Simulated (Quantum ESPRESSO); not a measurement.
Here is a Quantum ESPRESSO 7.5 calculation.

pw.in

```
&CONTROL
  calculation = 'vc-relax'
  prefix = 'pwscf'
  outdir = './tmp'
  pseudo_dir = './pseudo'
  tprnfor = .true.
  tstress = .true.
  disk_io = 'low'
  nstep = 40
  forc_conv_thr = 0.0004
  etot_conv_thr = 1d-05
/
&SYSTEM
  ibrav = 0
  nat = 4
  ntyp = 2
  ecutwfc = 84
  nbnd = 28
  occupations = 'smearing'
  smearing = 'fd'
  degauss = 0.00367493
/
&ELECTRONS
  conv_thr = 8d-10
  electron_maxstep = 120
  mixing_beta = 0.5
/
&IONS
  ion_dynamics = 'bfgs'
/
&CELL
  cell_dynamics = 'bfgs'
  press = 0
  press_conv_thr = 0.3
/
ATOMIC_SPECIES
Pb   207.2000 Pb.upf
O     15.9990 O.upf
CELL_PARAMETERS angstrom
   3.9900000000    0.0000000000    0.0000000000
   0.0000000000    3.9900000000    0.0000000000
   0.0000000000    0.0000000000    5.0100000000
ATOMIC_POSITIONS crystal
Pb     0.5000000000    0.0000000000    0.7600000000
Pb     0.0000000000    0.5000000000    0.2400000000
O      0.5000000000    0.5000000000    0.0000000000
O      0.0000000000    0.0000000000    0.0000000000
K_POINTS automatic
7 7 6 0 0 0
```

Potentials or basis: PseudoDojo 0.4.1 SR PBE standard.

Run with:

```sh
$ OMP_NUM_THREADS=1 pw.x -in pw.in > pw.out
```

Problem. What does it give for the space group after relaxing (to 0.05 Å)?

Solution. P4/nmm (No. 129).

Problem. What does it give for the relaxed cell?

Solution. a = 4.072 Å, b = 4.072 Å, c = 5.424 Å, α = 90.00°, β = 90.00°, γ = 90.00°.

Problem. Estimate the relaxed volume.

Solution. 22.49 Å³/atom.

Problem. Estimate the band gap on the k mesh.

Solution. 1.79 eV, indirect (least direct gap 1.97 eV).

Step by step:
```csv
step,energy change (eV),largest force (eV/Å),pressure (GPa),volume (Å³)
1,0.0000,0.0673,3.46,79.76
2,-0.0242,0.1729,1.85,81.18
3,-0.0393,0.3017,0.61,82.68
4,-0.0498,0.3179,-0.27,84.34
5,-0.0558,0.2261,-0.46,85.39
6,-0.0597,0.0787,-0.22,86.01
7,-0.0613,0.0121,0.07,86.15
8,-0.0630,0.0838,0.36,86.28
9,-0.0652,0.1270,0.56,86.53
10,-0.0682,0.1474,0.67,87.00
11,-0.0720,0.1364,0.66,87.83
12,-0.0752,0.0673,0.38,89.27
13,-0.0757,0.0234,0.15,89.77
14,-0.0758,0.0014,0.01,89.94
```

Caveat: spin-orbit coupling is left out, which as a rule narrows the gap of such compounds by several tenths of an eV; an odd mesh through Γ misses points on the zone boundary, where band edges often lie.

The PBE cell relaxation behind this (4 atoms in its input) needed 22 min on one thread of AMD EPYC 7B13 (Zen 3). The host was shared, so the time is rough.
